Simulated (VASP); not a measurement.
# Te2Pd (P-3m1) in VASP: further runs, part 2 of 2

VASP 6.6.1.

## (3) Single point, LDA+U, collinear spin, zero start

INCAR

```
SYSTEM = Te2Pd
PREC     = Accurate       ! precision mode
ENCUT    = 520            ! plane-wave cutoff, eV
EDIFF    = 1E-6           ! SCF threshold, eV
ISMEAR   = 0              ! smearing method
SIGMA    = 0.05           ! smearing width, eV
LREAL    = .False.        ! projectors in reciprocal space
LASPH    = .True.         ! aspherical terms in the spheres
NELM     = 150            ! most SCF steps
ALGO     = Normal         ! electronic algorithm
ISIF     = 2              ! what is computed and relaxed
LWAVE    = .False.        ! write WAVECAR
LCHARG   = .False.        ! write CHGCAR
ISPIN    = 2              ! spin polarisation
MAGMOM   = 0 0 0          ! initial moments
LORBIT   = 11             ! projections on sites
LMAXMIX  = 4              ! l up to which the mixer works
LDAU     = .True.         ! DFT+U
LDAUTYPE = 2            
LDAUL    = -1 2           ! shell
LDAUU    = 0 3            ! U, eV
LDAUJ    = 0 0          
LDAUPRINT= 1            
GGA      = CA             ! functional
NBANDS   = 22             ! bands
```

KPOINTS

```
Automatic mesh
0
Gamma
  6 6 4
  0 0 0
```

POSCAR

```
Te2Pd
1.0
    4.0279999100      0.0000000000      0.0000000000
   -2.0139999500      3.4883502500      0.0000000000
    0.0000000000      0.0000000000      5.1180000600
Te Pd
2 1
Direct
    0.3333333333      0.6666666667      0.2500000000
    0.6666666667      0.3333333333      0.7500000000
    0.0000000000      0.0000000000      0.0000000000
```

Potentials or basis: VASP PAW LDA potentials, release 64 (Te, Pd).

The run is started by

```bash
> cat potpaw_LDA.64/Te/POTCAR potpaw_LDA.64/Pd/POTCAR > POTCAR
> mpirun -np 1 vasp_std > vasp.out
```

OUTCAR:

```text
SYSTEM = Te2Pd
   PREC = Accurate
   ENCUT = 520
   EDIFF = 1E-6
   ISMEAR = 0
   LREAL = .False.
   LASPH = .True.
   NELM = 150
   ISIF = 2
   ISPIN = 2
   LORBIT = 11
   GGA = CA

 ion  position               nearest neighbor table
   1  0.333  0.667  0.250-   3 2.65   3 2.65   3 2.65   2 3.46   2 3.46   2 3.46   2 3.46   2 3.46
                             2 3.46
   2  0.667  0.333  0.750-   3 2.65   3 2.65   3 2.65   1 3.46   1 3.46   1 3.46   1 3.46   1 3.46
                             1 3.46
   3  0.000  0.000  0.000-   1 2.65   2 2.65   1 2.65   2 2.65   2 2.65   1 2.65

[... 1464 lines left out ...]
  energy-cutoff  :      520.00
  volume of cell :       71.91
      direct lattice vectors                 reciprocal lattice vectors
     4.027999910  0.000000000  0.000000000     0.248262170  0.143334230  0.000000000
    -2.013999950  3.488350250  0.000000000     0.000000000  0.286668462  0.000000000
     0.000000000  0.000000000  5.118000060     0.000000000  0.000000000  0.195388821

 POSITION                                       TOTAL-FORCE (eV/Angst)
 -----------------------------------------------------------------------------------
      0.00000      2.32557      1.27950         0.000000     -0.000000      0.491225
      2.01400      1.16278      3.83850        -0.000000      0.000000     -0.491225
      0.00000      0.00000      0.00000        -0.000000      0.000000      0.000000
 -----------------------------------------------------------------------------------
    total drift:                                0.000000      0.000000     -0.000000

  FREE ENERGIE OF THE ION-ELECTRON SYSTEM (eV)
  ---------------------------------------------------
  free  energy   TOTEN  =       -13.5859672641 eV

  energy  without entropy=      -13.5834753746  energy(sigma->0) =      -13.58472132

 total charge

# of ion       s       p       d       tot
------------------------------------------
    1        1.412   1.856   0.065   3.333
    2        1.412   1.856   0.065   3.333
    3        0.485   0.607   8.842   9.934
--------------------------------------------------
tot          3.309   4.318   8.973  16.600

 magnetization (x)

# of ion       s       p       d       tot
------------------------------------------
    1        0.000   0.000   0.000   0.000
    2        0.000   0.000   0.000   0.000
    3       -0.000   0.000  -0.000  -0.000
--------------------------------------------------
tot          0.000   0.000  -0.000   0.000
```

It took 43 s on 1 thread of Intel Xeon Platinum 8488C (Sapphire Rapids), shared host; peak memory 0.2 GiB.

What came out:

| Item | Value |
| --- | --- |
| Free energy | -13.5860 eV |
| Pressure | -0.9 GPa |
| Largest force | 0.491 eV/Å |
| Band gap on the k mesh | none (metal or under the smearing width) |
| Net moment | 0.00 μB per cell |
| Valence electrons inside the program's atomic spheres | Te 3.33; Pd 9.93 |

Forces on the atoms (eV/Å):
```
Te   0.000  0.000  0.491
Te   0.000  0.000 -0.491
Pd   0.000  0.000  0.000
```

Eigenvalues of the final occupation matrices:
| site | spin | trace | eigenvalues |
| --- | --- | --- | --- |
| site 3 d | 1 | 4.45 | 0.82 0.82 0.93 0.93 0.93 |
| site 3 d | 2 | 4.45 | 0.82 0.82 0.93 0.93 0.93 |

Caveat: the U is typed as a test and isn't derived for this compound.

## (4) Single point, LDA+U, collinear spin, zero start

INCAR

```
SYSTEM = Te2Pd
PREC = Accurate
ENCUT = 520
EDIFF = 1E-7
ISMEAR = 0
SIGMA = 0.05
LREAL = .False.
LASPH = .True.
NELM = 150
ALGO = Normal
ISIF = 2
LWAVE = .False.
LCHARG = .False.
ISPIN = 2
MAGMOM = 0 0 0
LORBIT = 11
LMAXMIX = 4
LDAU = .True.
LDAUTYPE = 2
LDAUL = -1 2
LDAUU = 0 3
LDAUJ = 0 0
LDAUPRINT = 1
NBANDS = 22
```

KPOINTS

```
regular mesh
0
Gamma
  6 6 4
  0 0 0
```

POSCAR is that of step 3.

The run is started by

```bash
> cat potpaw_LDA.64/Te/POTCAR potpaw_LDA.64/Pd/POTCAR > POTCAR
> mpirun -np 1 vasp_std > vasp.out
```

Run time: 45 s. Hardware: 1 thread of Intel Xeon Platinum 8488C (Sapphire Rapids), shared host; peak memory 0.2 GiB.

Results (log left out):

```
Free energy                                           : -13.5860 eV
Pressure                                              : -0.9 GPa
Largest force                                         : 0.491 eV/Å
Band gap on the k mesh                                : none (metal or under the smearing width)
Net moment                                            : 0.00 μB per cell
Valence electrons inside the program's atomic spheres : Te 3.33; Pd 9.93
```

Forces in eV/Å, atoms in the order of the input:
```
Te   0.000  0.000  0.491
Te   0.000  0.000 -0.491
Pd   0.000  0.000  0.000
```

Levels at points of the mesh, in eV from the Fermi level:
Spin up:
```
           k point  band 9  band 10  band 11  band 12  band 13  band 14
(0.00, 0.00, 0.00)   -0.15    -0.15     0.73     0.73     1.77     3.01
(0.50, 0.00, 0.00)   -3.21    -2.97    -2.76     0.02     2.30     3.63
(0.00, 0.00, 0.50)   -0.98    -0.81    -0.81     1.75     1.75     4.61
(0.50, 0.00, 0.50)   -3.54    -2.22    -0.33     0.29     1.17     4.73
```
Spin down:
```tsv
k point	band 8	band 9	band 10	band 11	band 12	band 13	band 14	band 15
(0.00, 0.00, 0.00)	-2.84	-0.15	-0.15	0.73	0.73	1.77	3.01	5.24
(0.50, 0.00, 0.00)	-3.47	-3.21	-2.97	-2.76	0.02	2.30	3.63	5.90
(0.00, 0.00, 0.50)	-1.91	-0.98	-0.81	-0.81	1.75	1.75	4.61	5.44
(0.50, 0.00, 0.50)	-4.04	-3.54	-2.22	-0.33	0.29	1.17	4.73	5.17
```

Eigenvalues of the final occupation matrices:
| site | spin | trace | eigenvalues |
| --- | --- | --- | --- |
| site 3 d | 1 | 4.45 | 0.82 0.82 0.93 0.93 0.93 |
| site 3 d | 2 | 4.45 | 0.82 0.82 0.93 0.93 0.93 |

Caveat: the U is typed as a test and isn't derived for this compound. Spin-orbit coupling is left out, which matters for the levels of Te.

## (5) Single point, LDA+U, collinear spin, zero start

INCAR

```
SYSTEM = Te2Pd
  PREC = Accurate
  ENCUT = 520
  EDIFF = 1E-7
  ISMEAR = 0
  SIGMA = 0.05
  LREAL = .FALSE.
  LASPH = .TRUE.
  NELM = 150
  ALGO = Fast
  ISIF = 2
  LWAVE = .FALSE.
  LCHARG = .FALSE.
  ISPIN = 2
  MAGMOM = 0 0 0
  LORBIT = 11
  LMAXMIX = 4
  LDAU = .TRUE.
  LDAUTYPE = 2
  LDAUL = -1 2
  LDAUU = 0 3
  LDAUJ = 0 0
  LDAUPRINT = 1
  GGA = CA
  NBANDS = 22
```

KPOINTS

```
Automatic mesh
0
G
  6 6 4
  0 0 0
```

POSCAR is that of step 4.

The run is started by

```bash
> cat potpaw_LDA.64/Te/POTCAR potpaw_LDA.64/Pd/POTCAR > POTCAR
> mpirun -np 1 vasp_std > vasp.out
```

It took 46 s on 1 thread of Intel Xeon Platinum 8488C (Sapphire Rapids), shared host; peak memory 0.2 GiB.

Results (log left out):

```
Free energy                                           : -13.5860 eV
Pressure                                              : -0.9 GPa
Largest force                                         : 0.491 eV/Å
Band gap on the k mesh                                : none (metal or under the smearing width)
Net moment                                            : 0.00 μB per cell
Valence electrons inside the program's atomic spheres : Te 3.33; Pd 9.93
```

Forces on the atoms (eV/Å):
```
Te   0.000  0.000  0.491
Te   0.000  0.000 -0.491
Pd   0.000  0.000  0.000
```

Levels at points of the mesh, in eV from the Fermi level:
Spin up:
| k point | band 7 | band 8 | band 9 | band 10 | band 11 | band 12 | band 13 | band 14 | band 15 | band 16 |
| --- | --- | --- | --- | --- | --- | --- | --- | --- | --- | --- |
| (0.00, 0.00, 0.00) | -4.32 | -2.84 | -0.15 | -0.15 | 0.73 | 0.73 | 1.77 | 3.01 | 5.24 | 6.33 |
| (0.50, 0.00, 0.00) | -4.04 | -3.47 | -3.21 | -2.97 | -2.76 | 0.02 | 2.30 | 3.63 | 5.90 | 6.23 |
| (0.00, 0.00, 0.50) | -4.35 | -1.91 | -0.98 | -0.81 | -0.81 | 1.75 | 1.75 | 4.61 | 5.44 | 5.44 |
| (0.50, 0.00, 0.50) | -4.21 | -4.04 | -3.54 | -2.22 | -0.33 | 0.29 | 1.17 | 4.73 | 5.17 | 6.94 |
Spin down:
| k point | band 9 | band 10 | band 11 | band 12 | band 13 | band 14 |
| --- | --- | --- | --- | --- | --- | --- |
| (0.00, 0.00, 0.00) | -0.15 | -0.15 | 0.73 | 0.73 | 1.77 | 3.01 |
| (0.50, 0.00, 0.00) | -3.21 | -2.97 | -2.76 | 0.02 | 2.30 | 3.63 |
| (0.00, 0.00, 0.50) | -0.98 | -0.81 | -0.81 | 1.75 | 1.75 | 4.61 |
| (0.50, 0.00, 0.50) | -3.54 | -2.22 | -0.33 | 0.29 | 1.17 | 4.73 |

Eigenvalues of the final occupation matrices:
```
    site  spin  trace               eigenvalues
site 3 d     1   4.45  0.82 0.82 0.93 0.93 0.93
site 3 d     2   4.45  0.82 0.82 0.93 0.93 0.93
```

Caveat: the U is typed as a test and isn't derived for this compound. Spin-orbit coupling is left out, which matters for the levels of Te.
